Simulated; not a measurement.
HF on a (110) slab of InP (Fm-3m (No. 225)), 4 planes, outer planes InP (top) and InP (bottom), 1 a cell of 84.6 Å², relaxed and still whole (its atoms last):

```yaml
crystal:
  lattice:
    - [7.73375, 0.00000, 0.00000]
    - [0.00000, 10.93717, 0.00000]
    - [0.00000, 0.00000, 23.99411]
  atoms:
    - { symbol: In, position: [0.25000, 0.25000, 0.33342] }
    - { symbol: In, position: [0.25000, 0.75000, 0.33342] }
    - { symbol: In, position: [0.75000, 0.25000, 0.33342] }
    - { symbol: In, position: [0.75000, 0.75000, 0.33342] }
    - { symbol: P, position: [0.25000, 0.50000, 0.33342] }
    - { symbol: P, position: [0.25000, 0.00000, 0.33342] }
    - { symbol: P, position: [0.75000, 0.50000, 0.33342] }
    - { symbol: P, position: [0.75000, 0.00000, 0.33342] }
    - { symbol: In, position: [0.50000, 0.50000, 0.41399] }
    - { symbol: In, position: [0.50000, 0.00000, 0.41399] }
    - { symbol: In, position: [0.00000, 0.50000, 0.41399] }
    - { symbol: In, position: [0.00000, 0.00000, 0.41399] }
    - { symbol: P, position: [0.50000, 0.75000, 0.41399] }
    - { symbol: P, position: [0.50000, 0.25000, 0.41399] }
    - { symbol: P, position: [0.00000, 0.75000, 0.41399] }
    - { symbol: P, position: [0.00000, 0.25000, 0.41399] }
    - { symbol: In, position: [0.75463, 0.75055, 0.50295] }
    - { symbol: In, position: [0.73872, 0.25080, 0.50325] }
    - { symbol: In, position: [0.25325, 0.75010, 0.50301] }
    - { symbol: In, position: [0.23845, 0.24970, 0.50408] }
    - { symbol: P, position: [0.75382, 0.00041, 0.49669] }
    - { symbol: P, position: [0.75874, 0.49977, 0.49685] }
    - { symbol: P, position: [0.25298, 0.00008, 0.49685] }
    - { symbol: P, position: [0.25574, 0.49913, 0.49806] }
    - { symbol: In, position: [0.00223, 0.99912, 0.57233] }
    - { symbol: In, position: [0.00655, 0.49820, 0.57399] }
    - { symbol: In, position: [0.50342, 0.00218, 0.57175] }
    - { symbol: In, position: [0.50757, 0.50629, 0.57144] }
    - { symbol: P, position: [0.98597, 0.24882, 0.57809] }
    - { symbol: P, position: [0.00392, 0.74912, 0.57807] }
    - { symbol: P, position: [0.48772, 0.24942, 0.57916] }
    - { symbol: P, position: [0.50461, 0.75285, 0.57774] }
    - { symbol: F, position: [0.28319, 0.41871, 0.66263] }
    - { symbol: H, position: [0.33266, 0.34878, 0.64379] }
```

These are results of DFT PBE+D3(BJ), scalar-relativistic, plane waves, PAW, not measurements. Plane waves to 420 eV, a k mesh through Γ of 3×2×1 on the computed 34-atom cell and Gaussian smearing (0.10 eV); no spin polarisation. The cell repeats along c with a dipole correction in the vacuum.

It binds with 0.38 eV a molecule against the clean slab and the free molecule (no zero-point or thermal terms); its shortest contact is H–P 2.24 Å. Take first-order desorption with no barrier to adsorption, no reaction on the face and an assumed prefactor of 10^13 s⁻¹.

(1) How long does a molecule stay at 573 K?

(2) Where does its peak lie in a desorption experiment heated at 1 K/s?

(3) Is this physisorption or chemisorption?

The clean reference is an ideal cut relaxed in this small cell. Real faces with dangling bonds reconstruct or are passivated, and a lower clean face would weaken the binding, shorten τ and lower T_p.

Answers

(1) τ = ν⁻¹·exp(E/k_BT) with k_BT = 0.0494 eV: E/k_BT = 7.7, so τ ≈ 2×10^-10 s. At about one hit a site a second (10⁻⁶ mbar) the coverage is near τ × 1 s⁻¹, so a layer needs more than atmospheric pressure.

(2) The peak obeys E/(k_B·T_p²) = (ν/β)·exp(−E/k_BT_p). Solving gives T_p ≈ 140 K (E/k_BT_p = 31.4). An error of 0.1 eV in E moves it by about 37 K, and larger molecules have larger prefactors, which lowers it.

(3) The tightest contact, F–In 2.95 Å, is 1.48 times the sum of covalent radii, and deformation and lateral interaction add up to +0.06 eV; about 0.01 e cross the plane between them. This is physisorption.

The reference crystal is the rock-salt form of InP, which isn't its usual structure.

Wall time of the runs, where recorded: PBE+D3(BJ) cell relaxation (2 atoms), 4.3 s on 4 threads; PBE+D3(BJ) single point (3 runs, 2 to 34 atoms), 2.3 to 27 s each on 4 threads; PBE+D3(BJ) relaxation (4 runs, 2 to 34 atoms), 37 s to 9.8 min each on 1 to 4 threads. They ran on various Arm Neoverse and Intel Xeon processors (where recorded). Launch command of the longest: `dft run input.yaml --threads 4 --pin off --max-ram 10240MiB --backend cpu --events-out ev --progress --plain --runs-dir out`. This isn't a like-for-like benchmark. Some hosts were shared with other jobs. The program was a development build.
